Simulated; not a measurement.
Runs of the program on LaSb. It takes space group Fm-3m (No. 225, cubic). The conventional cell has a = 6.490 Å, b = 6.490 Å, c = 6.490 Å, α = 90.00°, β = 90.00°, γ = 90.00°. La (site symmetry m-3m) has 6 Sb at 3.25 Å as nearest neighbours. Sb (site symmetry m-3m) is surrounded by 6 La at 3.25 Å.

```csv
task,level,cell,smearing,gap on the mesh (eV),pressure (GPa),relaxed volume (Å³/atom)
relaxation of cell and atoms,PBEsol+D3(BJ),relaxed,fermi-dirac 0.05 eV,none,0.0,(a)
relaxation of cell and atoms,revPBE+D3(BJ),relaxed,fermi-dirac 0.05 eV,-,0.0,33.41
single point,PBE,as given,gaussian 0.03 eV,none,1.5,-
single point,PBE,as given,gaussian 0.029 eV,none,1.5,-
relaxation of cell and atoms,PBEsol+D4,relaxed,fermi-dirac 0.05 eV,-,0.0,32.95
relaxation of cell and atoms,revPBE+D4,relaxed,fermi-dirac 0.05 eV,-,0.0,(b)
relaxation of cell and atoms,BLYP+D3(BJ),relaxed,fermi-dirac 0.05 eV,-,0.0,33.87
relaxation of cell and atoms,RPBE+D4,relaxed,fermi-dirac 0.05 eV,none,0.0,33.94
relaxation of cell and atoms,BLYP+D4,relaxed,fermi-dirac 0.05 eV,-,0.0,34.81
relaxation of cell and atoms,RPBE+D3(BJ),relaxed,fermi-dirac 0.05 eV,-,0.0,26.39
```

Alike in all rows: potentials or basis built-in PAW; no spin polarisation; k mesh 7 × 7 × 7; cutoff (eV) 420.

**Question.** Estimate the missing entries.

**Answer.** (a) 32.25; (b) 33.99.

Caveats: the plane-wave basis is chosen anew once the cell has moved, so the energies of steps on either side of that aren't comparable (some runs); the PAW data sets come from PBE, with cores solved anew for the run's functional, which leaves a small shift of forces and pressure (some runs); pairwise dispersion overbinds metals, which lowers pressure and volume (some runs); the volume moved by over 15 % (some runs); the volume moved by -23 % from the deposited cell, more than functionals usually miss (some runs).

A k mesh can miss the band edges, and the runs leave out spin-orbit coupling on La, Sb.

A gap of «none» marks a metal or a gap under the smearing width.

Run times: 10 timed runs behind this (inputs of 2 atoms) needed 0.6 to 3.2 s of wall time each (median 2.1 s), on 2 threads of Intel Xeon 6975P-C (Granite Rapids). Of these: PBE single point (2 runs), 0.6 s each; BLYP+D3(BJ) cell relaxation, 2 s; BLYP+D4 cell relaxation, 2.1 s; RPBE+D4 cell relaxation, 2.1 s; PBEsol+D4 cell relaxation, 2.4 s; RPBE+D3(BJ) cell relaxation, 3.2 s. Launch command: `dft run input.yaml --threads 2 --pin off --max-ram 5632MiB --backend cpu --events-out ev --progress --plain --runs-dir out`. This isn't a like-for-like benchmark. The hosts were shared with other jobs. The program was a development build.
